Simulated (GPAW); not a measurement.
LaAs:

```
La As
1.0
     3.90118    0.00000    0.00000
     0.00000    3.90118    0.00000
     0.00000    0.00000    3.38872
La As
1 1
Direct
  0.00000 0.00000 0.00000
  0.50000 0.50000 0.50000
```

The cell comes from a database or a generator and needn't be the stable form of this composition.

| Quantity | Value |
| --- | --- |
| Program | GPAW 26.7.0 |
| Task | single point |
| Functional | PBE |
| Potentials or basis | GPAW PAW data sets (gpaw-data 1.2.1) |
| Cutoff | 800 eV |
| Basis | pw |
| k mesh | 7 × 7 × 8 |
| Occupations | fermi-dirac, width 0.05 eV |
| Spin | no spin polarisation |

On this cell: pressure 0.2 GPa; largest force under 0.003 eV/Å; band gap on the k mesh none (metal or under the smearing width).

The same run follows on a disturbed copy (atoms moved at random, drawn with an rms of 0.05 Å):

```
La As
1.0
     3.90118    0.00000    0.00000
     0.00000    3.90118    0.00000
     0.00000    0.00000    3.38872
La As
1 1
Direct
  0.98378 0.00388 0.99164
  0.49290 0.49305 0.50298
```

What does the disturbed cell give?

The energy (extrapolated to zero smearing) moves by +2.3 meV/atom; pressure 0.2 GPa; largest force 0.160 eV/Å; band gap on the k mesh none (metal or under the smearing width).

Forces on the atoms (eV/Å):
```
La   0.103 -0.122  0.008
As  -0.103  0.122 -0.008
```

Stress tensor (GPa, compression positive):
```
-0.50 -0.09  0.01
-0.09 -0.50 -0.01
 0.01 -0.01  1.73
```

Caveats: one-centre terms of the f shell are cut off.

Cost: of two timed runs behind this (PBE single point; inputs of 2 atoms), the shorter took 35 s of wall time and the longer 2.1 min, on one thread of AMD EPYC 7B13 (Zen 3). The hosts were shared with other jobs, which can slow a run.
